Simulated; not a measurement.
Write the native input for the program that does the following.

- Task: band structure
- Functional: PBE
- Potentials or basis: all-electron LAPW, scalar-relativistic
- Cutoff: 236 eV (chosen from the basis error)
- Basis error allowed: 0.002 eV/atom
- k mesh: 8 × 8 × 4
- Occupations: fermi-dirac, width 0.05 eV
- Spin: no spin polarisation

Crystal: SnSeS.

```
Sn Se S
1.0
     3.76020    0.00000    0.00000
    -1.88010    3.25643    0.00000
     0.00000    0.00000    6.36403
Sn Se S
1 1 1
Direct
  0.33333 0.66667 0.00765
  0.00000 0.00000 0.75771
  0.66667 0.33333 0.23464
```

The cell comes from a database or a generator and needn't be the stable form of this composition.

One way to write it, as run:

input.yaml

```yaml
crystal:
  lattice:
    - [3.76020271, 0.0, 0.0]
    - [-1.880101355, 3.2564310702, 0.0]
    - [0.0, 0.0, 6.36402501]
  atoms:
    - { symbol: Sn, position: [0.3333333333, 0.6666666667, 0.00764606] }
    - { symbol: Se, position: [0.0, 0.0, 0.7577104] }
    - { symbol: S, position: [0.6666666667, 0.3333333333, 0.23464454] }
kpoints:
  mp_grid: { grid: [8, 8, 4] }
  band_path:
    path:
      - [0.0, 0.0, 0.0]
      - [0.5, 0.0, 0.0]
      - [0.3333333333, 0.3333333333, 0.0]
      - [0.0, 0.0, 0.0]
      - [0.0, 0.0, 0.5]
      - [0.5, 0.0, 0.5]
      - [0.3333333333, 0.3333333333, 0.5]
      - [0.0, 0.0, 0.5]
    npoints: 12
scf:
  occupations: { method: fermi_dirac, width: 0.05 }
hamiltonian:
  xc: pbe
  pseudopotentials: { kind: all_electron, lapw: { basis_error: 0.002 } }
output:
  forces: true
  stress: true
  eigenvalues: true
```

Potentials or basis: all-electron LAPW, scalar-relativistic.

Command:

```console
$ dft run input.yaml --threads 2 --pin off --max-ram 6144MiB --backend cpu --events-out ev --progress --plain --runs-dir out
```

It gave:

The pressure is 2.0 GPa. The largest force is 0.258 eV/Å and the band gap on the k mesh is 1.00 eV, indirect (least direct gap 1.41 eV). The band gap along the path is 1.00 eV, indirect (least direct gap 1.41 eV).

Caveat: spin-orbit coupling is left out, which moves the levels of the heavy elements; this functional lacks dispersion, which binds the layers, so the pressure and a relaxed spacing across them are unreliable.

It took 26 s on 2 threads of Arm Neoverse V1, on a shared host, peak memory 0.37 GiB.
